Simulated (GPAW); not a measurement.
# PbF2 (Fluorocronite) (Fm-3m) in GPAW: a series of runs

The runs below take PbF2 (Fluorocronite) through single point, with PBE, LDA.

Everything below comes from runs of GPAW 26.7.0. Logs are shortened: lines on timing, memory, paths and dates and some standing lists are left out, and cuts for length are marked. The log counts tension as positive stress, the text compression.

### 1 Starting point

Symmetry: Fm-3m, No. 225, cubic system. Conventional cell: a = 5.927 Å, b = 5.927 Å, c = 5.927 Å, α = 90.00°, β = 90.00°, γ = 90.00°. Pb (site symmetry m-3m) has 8 F at 2.57 Å as nearest neighbours. Around F (site symmetry -43m) lie 4 Pb at 2.57 Å.

### 2 Single point, PBE

run.py reads:

```python
from ase import Atoms
from ase.dft.bandgap import bandgap
from ase.io import write
from ase.units import GPa
from gpaw import GPAW, PW

atoms = Atoms(['Pb', 'F', 'F'],
              cell=[[0.0, 2.96366, 2.96366],
                    [2.96366, 0.0, 2.96366],
                    [2.96366, 2.96366, 0.0]],
              scaled_positions=[[0.0, 0.0, 0.0],
                                [0.75, 0.75, 0.75],
                                [0.25, 0.25, 0.25]],
              pbc=True)

calc = GPAW(mode=PW(600),
            xc='PBE',
            kpts={'size': (6, 6, 6), 'gamma': True},
            occupations={'name': 'fermi-dirac', 'width': 0.05},
            nbands=25,
            maxiter=120,
            txt='gpaw.txt')
atoms.calc = calc
energy = atoms.get_potential_energy()
forces = atoms.get_forces()
stress = atoms.get_stress()
calc.write('gs.gpw')
write('result.traj', atoms)
print(f'Energy: {energy:.6f} eV')
print('Forces (eV/A):')
print(forces.round(4))
print('Stress (GPa):', (stress / GPa).round(3))
print('Fermi level:', round(calc.get_fermi_level(), 4), 'eV')
print(f'Gap: {bandgap(calc)[0]:.4f} eV, direct: {bandgap(calc, direct=True)[0]:.4f} eV')
```

Potentials or basis: GPAW PAW data sets (gpaw-data 1.2.1), pw.

Started as:

```bash
> OMP_NUM_THREADS=1 python run.py
```

gpaw.txt:

```text
__  _  _
 | _ |_)|_||  |
 |__||  | ||/\| - 26.7.0

Input parameters:
  mode=PW(ecut=600.0),
  kpts=MonkhorstPack(size=(6, 6, 6), gamma=True),
  maxiter=120,
  nbands=25,
  occupations=Occupations(name='fermi-dirac', width=0.05),
  xc=XC(name='PBE')

Diagonalizing LCAO Hamiltonian
Converting LCAO to pw mode

                     F

            F

       Pb

Atoms  # Å, Bohr magnetons
|   | symbol |        x |        y |        z |    initial magnetic moments |
|---|--------|----------|----------|----------|-----------------------------|
| 0 |     Pb | 0.000000 | 0.000000 | 0.000000 | ( 0.0000,  0.0000,  0.0000) |
| 1 |      F | 4.445490 | 4.445490 | 4.445490 | ( 0.0000,  0.0000,  0.0000) |
| 2 |      F | 1.481830 | 1.481830 | 1.481830 | ( 0.0000,  0.0000,  0.0000) |

Unit cell  # Å
| periodic |        x |        y |        z |  lengths |    angles |
|----------|----------|----------|----------|----------|-----------|
|      yes | 0.000000 | 2.963660 | 2.963660 | 4.191248 | 60.000000 |
|      yes | 2.963660 | 0.000000 | 2.963660 | 4.191248 | 60.000000 |
|      yes | 2.963660 | 2.963660 | 0.000000 | 4.191248 | 60.000000 |

Number of symmetries: 48
Symmetry operations  # r_c * U_cc + t_c -> r_c
|    | kind |            matrix            |
|----|------|------------------------------|
|  0 |  σ   |  1, 0, 0,  1, 0,-1,  1,-1, 0 |
|  1 |  C2  |  1, 0, 0,  1,-1, 0,  1, 0,-1 |
|  2 |  E   |  1, 0, 0,  0, 1, 0,  0, 0, 1 |
|  3 |  σ   |  1, 0, 0,  0, 0, 1,  0, 1, 0 |
|  4 |  C4  |  1, 0,-1,  1, 0, 0,  1,-1, 0 |
|  5 |  S6  |  1, 0,-1,  1,-1, 0,  1, 0, 0 |
|  6 |  σ   |  1, 0,-1,  0, 1,-1,  0, 0,-1 |
|  7 |  C3  |  1, 0,-1,  0, 0,-1,  0, 1,-1 |
|  8 |  S6  |  1,-1, 0,  1, 0, 0,  1, 0,-1 |
|  9 |  C4  |  1,-1, 0,  1, 0,-1,  1, 0, 0 |
| 10 |  C3  |  1,-1, 0,  0,-1, 1,  0,-1, 0 |
| 11 |  σ   |  1,-1, 0,  0,-1, 0,  0,-1, 1 |
| 12 |  σ   |  0, 1, 0,  1, 0, 0,  0, 0, 1 |
| 13 |  C4  |  0, 1, 0,  0, 1,-1, -1, 1, 0 |
| 14 |  C3  |  0, 1, 0,  0, 0, 1,  1, 0, 0 |
| 15 |  S6  |  0, 1, 0, -1, 1, 0,  0, 1,-1 |
| 16 |  C2  |  0, 1,-1,  1, 0,-1,  0, 0,-1 |
| 17 |  σ   |  0, 1,-1,  0, 1, 0, -1, 1, 0 |
| 18 |  S4  |  0, 1,-1,  0, 0,-1,  1, 0,-1 |
| 19 |  C4  |  0, 1,-1, -1, 1, 0,  0, 1, 0 |
| 20 |  C3  |  0, 0, 1,  1, 0, 0,  0, 1, 0 |
| 21 |  σ   |  0, 0, 1,  0, 1, 0,  1, 0, 0 |
| 22 |  S6  |  0, 0, 1,  0,-1, 1, -1, 0, 1 |
| 23 |  C4  |  0, 0, 1, -1, 0, 1,  0,-1, 1 |
| 24 |  S4  |  0, 0,-1,  1, 0,-1,  0, 1,-1 |
| 25 |  C3  |  0, 0,-1,  0, 1,-1,  1, 0,-1 |
| 26 |  C2  |  0, 0,-1,  0,-1, 0, -1, 0, 0 |
| 27 |  S6  |  0, 0,-1, -1, 0, 0,  0,-1, 0 |
| 28 |  S4  |  0,-1, 1,  1,-1, 0,  0,-1, 0 |
| 29 |  C4  |  0,-1, 1,  0, 0, 1, -1, 0, 1 |
| 30 |  C2  |  0,-1, 1,  0,-1, 0,  1,-1, 0 |
| 31 |  σ   |  0,-1, 1, -1, 0, 1,  0, 0, 1 |
| 32 |  C3  |  0,-1, 0,  1,-1, 0,  0,-1, 1 |
| 33 |  S6  |  0,-1, 0,  0, 0,-1, -1, 0, 0 |
| 34 |  S4  |  0,-1, 0,  0,-1, 1,  1,-1, 0 |
| 35 |  C2  |  0,-1, 0, -1, 0, 0,  0, 0,-1 |
| 36 |  C2  | -1, 1, 0,  0, 1, 0,  0, 1,-1 |
| 37 |  S6  | -1, 1, 0,  0, 1,-1,  0, 1, 0 |
| 38 |  S4  | -1, 1, 0, -1, 0, 1, -1, 0, 0 |
| 39 |  C3  | -1, 1, 0, -1, 0, 0, -1, 0, 1 |
| 40 |  S6  | -1, 0, 1,  0, 0, 1,  0,-1, 1 |
| 41 |  C2  | -1, 0, 1,  0,-1, 1,  0, 0, 1 |
| 42 |  C3  | -1, 0, 1, -1, 1, 0, -1, 0, 0 |
| 43 |  S4  | -1, 0, 1, -1, 0, 0, -1, 1, 0 |
| 44 |  C2  | -1, 0, 0,  0, 0,-1,  0,-1, 0 |
| 45 |  i   | -1, 0, 0,  0,-1, 0,  0, 0,-1 |
| 46 |  σ   | -1, 0, 0, -1, 1, 0, -1, 0, 1 |
| 47 |  C2  | -1, 0, 0, -1, 0, 1, -1, 1, 0 |

BZ-sampling:
  Number of BZ points: 216
  Number of IBZ points: 16

  Monkhorst-Pack size: [6, 6, 6]
  Monkhorst-Pack shift: [0.08333333333333333, 0.08333333333333333, 0.08333333333333333]

K-points  # in reciprocal-cell coordinates
|     |                                coordinates |     weight |
|-----|--------------------------------------------|------------|
|   0 | (  0.00000000,   0.00000000,   0.00000000) | 0.00462963 |
|   1 | (  0.16666667,   0.16666667,   0.00000000) | 0.02777778 |
|   2 | (  0.16666667,   0.16666667,   0.16666667) | 0.03703704 |
|   3 | (  0.33333333,   0.16666667,   0.16666667) | 0.05555556 |
|   4 | (  0.33333333,   0.33333333,  -0.33333333) | 0.05555556 |
|   5 | (  0.33333333,   0.33333333,   0.00000000) | 0.02777778 |
|   6 | (  0.33333333,   0.33333333,   0.16666667) | 0.11111111 |
|   7 | (  0.33333333,   0.33333333,   0.33333333) | 0.03703704 |
|   8 | (  0.50000000,   0.33333333,  -0.33333333) | 0.11111111 |
|   9 | (  0.50000000,   0.33333333,  -0.16666667) | 0.05555556 |
| ... |                                            |            |
|  15 | (  0.50000000,   0.50000000,   0.50000000) | 0.01851852 |

Plane wave coefficients: 1807
Cutoff: 600.0 eV

Spin-components: 1 (collinear spins)
Bands:           25
Projectors:      16
Spin-degeneracy: 2
Datatype:        complex128

Parallelization:
  kpt:    1
  domain: 1
  band:   1

Density:
  Valence electrons: 28.0
  Components: 1
  Grid points: [24 24 24]
  Charge: 0.0  # |e|

Potential:
  Grid points: [24 24 24]

species:
  Pb:
    name:    Lead
    Z:       82.0
    valence: 14
    core:    68
    charge:  0.0  # [|e|]
    compensation charges:
      type: gauss
      rc: 0.38  # [Å]
      lmax: 2
    cutoffs:
      filter: 2.36  # [Å]
      core: 2.43  # [Å]
    projectors
    | kind |    occ | energy [eV] | rcut [Å] |
    |------|--------|-------------|----------|
    |   6s |  2.000 |     -11.969 |    1.259 |
    |   6p |  2.000 |      -3.506 |    1.275 |
    |   5d | 10.000 |     -21.211 |    1.217 |
    |    s |        |      15.243 |    1.259 |
    |    p |        |      23.705 |    1.275 |
    |    d |        |       6.001 |    1.217 |

    Using partial waves for Pb as LCAO basis

  F:
    name:    Fluorine
    Z:       9.0
    valence: 7
    core:    2
    charge:  0.0  # [|e|]
    compensation charges:
      type: gauss
      rc: 0.20  # [Å]
      lmax: 2
    cutoffs:
      filter: 1.14  # [Å]
      core: 0.74  # [Å]
    projectors
    | kind |    occ | energy [eV] | rcut [Å] |
    |------|--------|-------------|----------|
    |   2s |  2.000 |     -29.898 |    0.635 |
    |   2p |  5.000 |     -11.110 |    0.635 |
    |    s |        |      -2.687 |    0.635 |
    |    p |        |      16.102 |    0.635 |
    |    d |        |       0.000 |    0.635 |

    Using partial waves for F as LCAO basis

Reference energy: -572702.624935  # eV

eigensolver:
  PPCG
  Converge bands: occupied
  niter=2

density mixing:
  MSR1-Mixer
  Pratt-step length: 0.05
  Maximum mixing coefficient: 0.75
  Old densities: 10
  SVD Regularization: 0.005
  Good broyden scale: 1.0
  Trust region scale: 1.0
  Backstep threshold: 4.0
  History deletion threshold: 6.0
  Fourier metric: weight=20.0, sigma=0.015

occupation numbers:
  Fermi-Dirac:
    width: 0.0500  # eV

poisson solver:
  ecut: 4800.0  # eV

xc functional:
  name: PBE with 2 nearest neighbor stencil

convergence criteria:
- Maximum [total energy] change in last 3 cyles: 0.0005 eV / valence electron
- Maximum integral of absolute [dens]ity change: 0.0001 electrons / valence electron
- Maximum integral of absolute [eigenst]ate change: 4e-08 eV^2 / valence electron
maximum number of iterations: 120

SCF iterations
|iter     | |      energy | eigst |  dens |
|---------|-|-------------|-------|-------|
|iter:   1| |  -16.045686 | -0.26 |       |
|iter:   2| |  -15.590412 | -1.99 | -1.08 |
|iter:   3| |  -14.383196 | -0.77 | -1.13 |
|iter:   4| |  -14.376613 | -3.22 | -1.57 |
|iter:   5| |  -14.378877c| -3.56 | -1.83 |
|iter:   6| |  -14.379000c| -5.13 | -2.84 |
|iter:   7| |  -14.379054c| -5.82 | -3.17 |
|iter:   8| |  -14.379055c| -7.59c| -4.44c|

Converged in 8 steps
Energy contributions relative to reference atoms: (reference = -572702.624935)

Energy contributions:
  Kinetic:          30.250936
  Coulomb:         -30.429494
  Zero:              0.311584
  External:          0.000000
  Xc:              -14.512081
  Entropy:          -0.000000
  Spinorbit:         0.000000
  ----------------------------
  Free energy:     -14.379055
  Extrapolated:    -14.379055

dipole moment: (-25.054191, -25.054191, -25.054191)  # |e|*Ang

Fermi level: 4.177
Eigenvalues  # (at kpt = [0.000, 0.000, 0.000])
| band index |      eig [eV] | occ [0-2] |
|------------|---------------|-----------|
|          0 |       -18.597 |     2.000 |
|        ... |               |           |
|          6 |       -11.843 |     2.000 |
|          7 |        -2.047 |     2.000 |
|          8 |         0.041 |     2.000 |
|          9 |         0.041 |     2.000 |
|         10 |         0.041 |     2.000 |
|         11 |         0.535 |     2.000 |
|         12 |         0.535 |     2.000 |
|         13 |         0.535 |     2.000 |
|         14 |         9.267 |     0.000 |
|         15 |         9.267 |     0.000 |
|         16 |         9.267 |     0.000 |
|         17 |        13.209 |     0.000 |
|         18 |        17.660 |     0.000 |
|         19 |        17.660 |     0.000 |
|         20 |        20.030 |     0.000 |
|         21 |        20.031 |     0.000 |
|        ... |               |           |
|         24 |        20.157 |     0.000 |

Gap: 4.371 eV
Transition (v -> c):
  (s=0, k=8, n=13, [0.50, 0.33, -0.33]) -> (s=0, k=12, n=14, [0.50, 0.50, 0.00])
Direct/indirect transitions are different
Direct gap: 4.491 eV
Transition at: (s=0, k=12, n=13, [0.50, 0.50, 0.00])

Forces  # eV/Ang
|       x |       y |        z |
|---------|---------|----------|
| 0.00000 | 0.00000 |  0.00000 |  # Pb   0
| 0.00000 | 0.00000 | -0.00000 |  # F    1
| 0.00000 | 0.00000 |  0.00000 |  # F    2

Stress tensor  # eV/Ang^3
|         x |         y |         z |
|-----------|-----------|-----------|
| -0.014677 |  0.000000 |  0.000000 |
|  0.000000 | -0.014677 | -0.000000 |
|  0.000000 | -0.000000 | -0.014677 |

# Writing to gs.gpw (mode='')
```

Wall time 6 s (1 thread of AMD EPYC 9R45 (Zen 5), shared host); peak memory 0.16 GiB.

What came out:

```yaml
Free_energy: -14.3791 eV
Pressure: 2.4 GPa
Band_gap_on_the_k_mesh: 4.37 eV, indirect (least direct gap 4.49 eV)
```

Caveat: the cutoff is short for stress and forces, so pressures can be off by a GPa or more; spin-orbit coupling is left out, which as a rule narrows the gap of such compounds by several tenths of an eV. A k mesh can miss the band edges.

[end of part 1 of 2]
